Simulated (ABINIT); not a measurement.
Runs of ABINIT 10.8.3 (patched build) on LuN. It takes space group Fm-3m (No. 225, cubic). The conventional cell has a = 4.766 Å, b = 4.766 Å, c = 4.766 Å, α = 90.00°, β = 90.00°, γ = 90.00°. Lu (site symmetry m-3m) has 6 N at 2.38 Å as nearest neighbours. N (site symmetry m-3m) has 6 Lu at 2.38 Å as nearest neighbours. 

```tsv
level	gap on the mesh (eV)	pressure (GPa)
PBE	none	2.5
revPBE	none	5.5
AM05	none	-4.0
BLYP	none	8.4
RPBE	none	6.6
WC	none	(b)
PW91	none	2.1
PBEsol	none	-4.0
LDA	none	(a)
```

Alike in all rows: task single point; potentials or basis JTH PAW PBE v2.0; no spin polarisation; cell as given; k mesh 10 × 10 × 10; cutoff (eV) 844; smearing fermi-dirac 0.05 eV.

Task: Estimate the missing entries.

Result: (a) -9.0; (b) -3.5.

Caveats: the PAW data sets were made with another functional, which shifts forces and pressure a little (some runs).

A k mesh can miss the band edges, and the runs leave out spin-orbit coupling on Lu.

A gap of «none» marks a metal or a gap under the smearing width.

Cost: 9 timed runs behind this (inputs of 2 atoms) needed 1.9 to 3.5 min of wall time each (median 2.6 min), on one thread of Intel Xeon Platinum 8488C (Sapphire Rapids). Among them: LDA single point, 1.9 min; PBEsol single point, 3.5 min. This isn't a like-for-like benchmark. The hosts were shared with other jobs.
